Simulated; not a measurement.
This was printed by a script on the Python package of the program (0.2.0), for a single point of Nb3Si, space group Pm-3n. What did the script look like? Use: PBE, PAW, the default cutoff (420 eV here), 5×5×5 k-points, Methfessel-Paxton smearing of 0.1 eV.

```xyz
8
Lattice="5.1279 0.0000 0.0000 0.0000 5.1279 0.0000 0.0000 0.0000 5.1279" Properties=species:S:1:pos:R:3 pbc="T T T"
Nb    0.0000    2.5640    3.8460
Nb    2.5640    1.2820    0.0000
Nb    3.8460    0.0000    2.5640
Nb    0.0000    2.5640    1.2820
Nb    2.5640    3.8460    0.0000
Nb    1.2820    0.0000    2.5640
Si    2.5640    2.5640    2.5640
Si    0.0000    0.0000    0.0000
```

`python scf.py` gives:
```text
DeckWarning: basis.ecutwfc = 420 eV, auto-derived from the records' recommended cutoffs: set by Nb (normal level)
free energy      -28588.24741 eV
per atom         -3573.53093 eV
SCF iterations   6  (converged: True)
forces (eV/A)
  Nb   -0.0000    0.0000   -0.0000
  Nb    0.0000   -0.0000    0.0000
  Nb    0.0000   -0.0000    0.0000
  Nb   -0.0000   -0.0000   -0.0000
  Nb    0.0000    0.0000    0.0000
  Nb   -0.0000    0.0000   -0.0000
  Si    0.0000    0.0000    0.0000
  Si    0.0000    0.0000   -0.0000
crystal:
  lattice:
    bravais: cubic
    a: 5.1279
  space_group: 223
  atoms:
    - { symbol: Nb, position: [0.0, 0.5, 0.75] }
    - { symbol: Si, position: [0.5, 0.5, 0.5] }
kpoints:
  mp_grid:
    kspacing: 0.29411764705882354
hamiltonian:
  xc: pbe
scf:
  occupations:
    method: methfessel_paxton
output:
  forces: true
  eigenvalues: true

gap on the k mesh: none reported
```
(Warnings from the package without file and line.)

The script that was run (others could print the same):

`scf.py`
```python
import dft as az


def main() -> None:
    system = (
        az.Lattice.cubic(5.1279)
        .space_group(223)
        .atom('Nb', [0.0, 0.5, 0.75])
        .atom('Si', [0.5, 0.5, 0.5])
    )

    base = (
        system.calculation()
        .functional(az.Functional.PBE)
        .kpoints(density=3.4)
        .occupations('Methfessel-Paxton')
        .compute(forces=True, band_table=True)
    )
    session = base.session()
    planned = session.plan(threads=1)
    done = planned.execute()
    summary = done.report

    print(f'free energy      {summary["free_energy_ev"]:.5f} eV')
    print(f'per atom         {summary["free_energy_ev"] / len(done.lattice.sites):.5f} eV')
    print(f'SCF iterations   {summary["n_iterations"]}  (converged: {summary["converged"]})')

    print('forces (eV/A)')
    for site, force in zip(done.lattice.sites, summary['forces_ev_ang']):
        print(f'  {site.symbol:2s} {force[0]:9.4f} {force[1]:9.4f} {force[2]:9.4f}')

    print(base.to_yaml())

    gap = None if 'band_edges_ev' not in summary else summary['band_edges_ev'][1] - summary['band_edges_ev'][0]
    print('gap on the k mesh:', 'none reported' if gap is None else f'{gap:.3f} eV')


if __name__ == '__main__':
    main()
```

What to keep in mind:
- Total energies depend on the potentials; only differences at equal settings carry meaning.
- For a metal this k-point mesh is coarse: on a finer one energies can move by several to tens of meV an atom and pressures by half a GPa or more, differences at one mesh by less.
- The structure comes from a database of computed cells and needn't be a stable or known phase.
- Gaps and levels are Kohn-Sham values on a finite set of k-points, without spin-orbit coupling.
- Cost: of the order of 2.2 core-seconds.

(Lines on the test bed's own set-up are left out of the output.)
